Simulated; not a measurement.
CuCl:

```xyz
4
Lattice="3.9100 0.0000 0.0000 -1.9550 3.3862 0.0000 0.0000 0.0000 6.4200" Properties=species:S:1:pos:R:3 pbc="T T T"
Cu    1.9550    1.1287    3.2100
Cu    0.0000    2.2574    0.0000
Cl    1.9550    1.1287    5.6817
Cl    0.0000    2.2574    2.4717
```

```yaml
Program: an electronic-structure code
Task: relaxation of cell and atoms
Functional: revPBE
Dispersion: D3(BJ)
Potentials_or_basis: built-in PAW
Cutoff: "420 eV (not typed: the program's choice for these potentials)"
k_mesh: 8 × 8 × 4
Occupations: fermi-dirac, width 0.05 eV
Spin: no spin polarisation
```

At the start: volume 21.25 Å³/atom.

Where does the relaxation end?

It ends after 7 steps and the volume is 18.78 Å³/atom (-11.6 %); space group P6_3mc (No. 186, to 0.05 Å).

The path:
| step | energy change (eV) | largest force (eV/Å) | volume (Å³) |
| --- | --- | --- | --- |
| 1 | 0.0000 | 0.0551 | 85.00 |
| 2 | -0.1072 | 0.0832 | 80.89 |
| 3 | -0.1630 | 0.0139 | 73.46 |
| 4 | -0.1811 | 0.0110 | 75.41 |
| 5 | -0.1837 | 0.0058 | 75.22 |
| 6 | -0.1840 | 0.0009 | 75.11 |
| 7 | -0.1793 | 0.0012 | 75.11 |

Final structure:
```
Cu Cl
1.0
     3.71020    0.00000    0.00000
    -1.85510    3.21312    0.00000
     0.00000    0.00000    6.30006
Cu Cl
2 2
Cartesian
  1.8551 1.0710 3.2288
  0.0000 2.1421 0.0788
  1.8551 1.0710 5.4968
  0.0000 2.1421 2.3468
```

Caveat: the plane-wave basis is chosen anew once the cell has moved, so the energies of steps on either side of that aren't comparable; the volume moved by -12 % from the deposited cell, more than functionals usually miss; the PAW data sets come from PBE, with cores solved anew for the run's functional, which leaves a small shift of forces and pressure.

Time and hardware: a run of the revPBE+D3(BJ) cell relaxation behind this (4 atoms in its input) took 31 s of wall time on one thread of Intel Xeon at 2.3 GHz, with a peak memory of 0.39 GiB. Command: `dft run input.yaml --threads 1 --pin off --max-ram 3584MiB --backend cpu --events-out ev --progress --plain --runs-dir out`. The host was shared with other jobs. The program was a development build.
